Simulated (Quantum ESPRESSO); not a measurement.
The system is TlCl.

```
CELL_PARAMETERS angstrom
3.83400 0.00000 0.00000
0.00000 3.83400 0.00000
0.00000 0.00000 3.83400
ATOMIC_POSITIONS crystal
Tl 0.00000 0.00000 0.00000
Cl 0.50000 0.50000 0.50000
```

| Item | Value |
| --- | --- |
| Program | Quantum ESPRESSO 7.5 |
| Task | single point |
| Functional | PBE |
| Potentials or basis | SSSP 1.3 efficiency PBE |
| Cutoff | 748 eV |
| Density cutoff | 5987 eV |
| k mesh | 7 × 7 × 7 |
| Occupations | fermi-dirac, width 0.05 eV |
| Spin | no spin polarisation |

On this cell: pressure 1.1 GPa; largest force zero by symmetry; band gap on the k mesh 2.54 eV, direct.

The same run follows on a disturbed copy (atoms moved at random, drawn with an rms of 0.05 Å):

```
Tl Cl
1.0
     3.83400    0.00000    0.00000
     0.00000    3.83400    0.00000
     0.00000    0.00000    3.83400
Tl Cl
1 1
Direct
  0.98993 0.00856 0.01465
  0.49742 0.50706 0.49637
```

Q: What does the disturbed cell give?

A: The energy moves by +0.4 meV/atom; pressure 1.1 GPa; largest force 0.020 eV/Å; band gap on the k mesh 2.54 eV, indirect (least direct gap 2.55 eV).

Forces in eV/Å, atoms in the order of the input:
```
Tl   0.008 -0.001 -0.018
Cl  -0.008  0.001  0.018
```

Caveats: spin-orbit coupling is left out, which as a rule narrows the gap of such compounds by several tenths of an eV; an odd mesh through Γ misses points on the zone boundary, where band edges often lie.

Time and hardware: of two timed runs behind this (PBE single point; inputs of 2 atoms), the shorter took 25 s of wall time and the longer 2.2 min, on one thread of Arm Neoverse V1. Launch command: `OMP_NUM_THREADS=1 pw.x -in pw.in > pw.out`. The hosts were shared with other jobs, which can slow a run.
